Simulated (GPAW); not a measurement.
The system is Fe.

```
Fe
1.0
    -1.44300    1.44300    1.44300
     1.44300   -1.44300    1.44300
     1.44300    1.44300   -1.44300
Fe
1
Direct
  0.00000 0.00000 0.00000
```

* Program: GPAW 26.7.0
* Task: relaxation of cell and atoms
* Functional: PBEsol
* Potentials or basis: PAW data sets generated in the run's folder for this functional
* Cutoff: 600 eV
* Basis: pw
* k mesh: 10 × 10 × 10
* Occupations: fermi-dirac, width 0.05 eV
* Spin: collinear spin, ferromagnetic start
* Starting moments: [3.0] μB

At the start: pressure -17.8 GPa; volume 12.02 Å³/atom.

**Question.** How do energy, volume and symmetry change on relaxing?

**Answer.** Over 4 steps the energy falls by 63.4 meV/atom and the volume is 10.98 Å³/atom (-8.6 %); space group Im-3m (No. 229, to 0.05 Å); moment 2.13 μB per cell.

The path:
| step | energy change (eV) | largest force (eV/Å) | pressure (GPa) | volume (Å³) |
| --- | --- | --- | --- | --- |
| 1 | 0.0000 | 0.0000 | -17.81 | 12.02 |
| 2 | -0.0549 | 0.0000 | -7.65 | 11.35 |
| 3 | -0.0629 | 0.0000 | 1.50 | 10.92 |
| 4 | -0.0634 | 0.0000 | -0.04 | 10.98 |

Final structure:
```
Fe
1.0
    -1.40030    1.40030    1.40030
     1.40030   -1.40030    1.40030
     1.40030    1.40030   -1.40030
Fe
1
Direct
  0.00000 0.00000 0.00000
```

Caveat: each step starts from the last one's moments, so a moment once lost doesn't come back; the real-space grid changes only in steps as the cell moves.

The PBEsol cell relaxation behind this took 47 s of wall time on one thread of Arm Neoverse V1. The host was shared, so the time is rough.
